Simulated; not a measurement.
This input for La₂NiO₄ was spoiled on purpose:

```yaml
crystal:
  lattice:
    - [-1.9256508718, 1.9256508718, 6.3936282845]
    - [1.9256508718, -1.9256508718, 6.3936282845]
    - [1.9256508718, 1.9256508718, -6.3936282845]
  atoms:
    - { symbol: La, position: [0.363232154, 0.363232154, 0.0] }
    - { symbol: La, position: [0.636767846, 0.636767846, 0.0] }
    - { symbol: Ni, position: [0.0, 0.0, 0.0], spin: 2.0 }
    - { symbol: O, position: [0.5, 0.0, 0.5] }
    - { symbol: O, position: [0.0, 0.5, 0.5] }
    - { symbol: O, position: [0.1803376354, 0.1803376354, 0.0] }
    - { symbol: O, position: [0.8196623646, 0.8196623646, 0.0] }
basis:
  ecutwfc: 420
  ecutrho_ratio: 4
kpoints:
  mp_grid: { grid: [10, 10, 10] }
hamiltonian:
  xc: pbe
scf:
  occupations: { method: fermi_dirac, width: 0.3 }
  n_extra_bands: 0
  max_iter: 75
output:
  forces: true
  stress: true
magnetization:
  spin_polarized: true
```

Launched as:
```sh
dft run input.yaml --threads 4 --pin off --max-ram 8192MiB --backend cpu --events-out ev --progress --plain --runs-dir out
```

Q: What is wrong with it?

A: Too few bands. Against the sound input: scf.n_extra_bands: 0; scf.occupations: {"method": "gaussian", "width": 0.05} → {"method": "fermi_dirac", "width": 0.3} (the cap on iterations is only a precaution).

What the program printed:

```
Error: inconsistent input (scf.n_extra_bands): n_bands = 32 cannot host the net starting moment |Σ_I m_I| = 2.0000 μB: with N_el = 64 the majority spin channel must hold (N_el + |M|)/2 = 33.0000 electrons at no more than one per band — at least 33 bands (32 bands cap the reachable moment at 2·n_bands − N_el = 0.0000 μB); raise scf.n_extra_bands until at least 33 bands are solved (omitted, it auto-derives to 43)
```

The input was refused before any iteration. It ran for 0.05 s on 4 threads of AMD EPYC 9R45 96-Core Processor (Zen 5) (shared host), peak memory 0.1 GiB. The run before the change (PBE, 420 eV, 10×10×10 mesh) gave:

```tsv
run	P (GPa)	gap on the mesh (eV)	cell moment (μB)	largest force component (eV/Å)
sound	0.0	metal	1.25	0.001
```

The two runs also differ in their start: the sound one had the moments 0.00, 0.00, 1.06, 0.00, 0.00, 0.00, 0.00 μB typed, and went on from the state of an earlier run.

The chain of runs began from a cell as deposited in COD, expanded in volume.

Of that run: The run wasn't fully tested for a lower electronic state. Compounds of this kind are often insulators, Mott or charge-transfer ones with an open 3d shell, so the metal found may come from the functional, which lacks a U or exact exchange, or from the structure. Only parallel moments were tried, so the real magnetic order may be another.
